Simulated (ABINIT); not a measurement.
MnSe:

```xyz
2
Lattice="0.0000 2.7343 2.7343 2.7343 0.0000 2.7343 2.7343 2.7343 0.0000" Properties=species:S:1:pos:R:3 pbc="T T T"
Se    2.7343    2.7343    2.7343
Mn    0.0000    0.0000    0.0000
```

The cell is a database's computed one.

Base run:

```yaml
Program: ABINIT 10.8.3 (patched build)
Functional: PBEsol
Potentials_or_basis: JTH PAW PBE v2.0
Cutoff: 707 eV
k_mesh: 10 × 10 × 10
Occupations: fermi-dirac, width 0.05 eV
Spin: collinear spin, ferromagnetic start
Starting_moments: "[0.0, 4.0] μB"
```

Its results: band gap on the k mesh none (metal or under the smearing width); pressure -5.6 GPa; net moment 4.75 μB per cell; site moments Se +0.10; Mn +4.14 μB.

Problem. After a change of settings the same cell gave: band gap on the k mesh none (metal or under the smearing width); pressure -6.6 GPa; net moment 4.64 μB per cell; site moments Se +0.08; Mn +4.08 μB. Which change was it?
A. functional from PBEsol to WC; k mesh from 10 × 10 × 10 to 8 × 8 × 8
B. functional from PBEsol to revPBE; k mesh from 10 × 10 × 10 to 8 × 8 × 8
C. functional from PBEsol to RPBE; k mesh from 10 × 10 × 10 to 8 × 8 × 8
D. k mesh from 10 × 10 × 10 to 6 × 6 × 6

Solution. D.

Caveats: the PAW data sets were made with another functional, which shifts forces and pressure a little; a cell with one magnetic atom can't hold antiferromagnetic order, which such compounds often take; semilocal functionals often make such compounds metallic where correlation or magnetic order opens a gap, which also shifts bond lengths.

Runs at the PBE level aren't shown here.

Time and hardware: 8 timed runs behind this (inputs of 2 atoms) needed 41 s to 5.3 min of wall time each (median 3.2 min), on one thread of Arm Neoverse V1. For example: PBEsol single point (4 runs), 41 s to 2.8 min each; RPBE band structure, 3.7 min; WC band structure, 3.7 min; revPBE band structure, 4 min. Launch command: `abinit run.abi > log 2>&1`. Each time covers all that its run computed. The hosts were shared with other jobs, which can slow a run.
